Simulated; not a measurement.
# SiO₂ (R32), zone-centre modes

All numbers below come from an electronic-structure code, DFT LDA, scalar-relativistic, plane waves, PAW. Cutoff 420 eV, Γ-centred 6×6×6 k-points, Gaussian smearing of 0.05 eV. No spin polarisation.

Reference structure (relaxed at this level; this form isn't the usual structure):

```yaml
crystal:
  lattice:
    - [3.96212, 2.28753, 2.60648]
    - [-3.96212, 2.28753, 2.60648]
    - [0.00000, -4.57506, 2.60648]
  atoms:
    - { symbol: Si, position: [0.71536, 0.28464, 0.50000] }
    - { symbol: Si, position: [0.50000, 0.71536, 0.28464] }
    - { symbol: Si, position: [0.28464, 0.50000, 0.71536] }
    - { symbol: O, position: [0.30903, 0.69097, 0.50000] }
    - { symbol: O, position: [0.50000, 0.30903, 0.69097] }
    - { symbol: O, position: [0.69097, 0.50000, 0.30903] }
    - { symbol: O, position: [0.00000, 0.33349, 0.66651] }
    - { symbol: O, position: [0.66651, 0.00000, 0.33349] }
    - { symbol: O, position: [0.33349, 0.66651, 0.00000] }
```

Harmonic modes by finite displacements of 0.02 Å, without the LO–TO term.

(1) At this geometry, is the structure stable against these modes?

(2) List the wavenumbers in cm⁻¹.

Answers

(1) Yes: no mode is imaginary beyond 10 cm⁻¹, and only the three translations lie near zero.

(2) 0, 0, 0, 40, 147, 147, 285, 285, 319, 344, 365, 365, 404, 404, 437, 570, 713, 713, 809, 809, 829, 1026, 1042, 1042, 1093, 1160, 1160.

A run of the LDA phonon calculation behind this took 2.6 min of wall time on 2 threads of Intel Xeon Platinum 8259CL (Skylake/Cascade Lake), with a peak memory of 0.73 GiB. Command: `dft run input.yaml --threads 2 --pin off --max-ram 5120MiB --backend cpu --events-out ev --progress --plain --runs-dir out`. The host was shared with other jobs. The program was a development build.
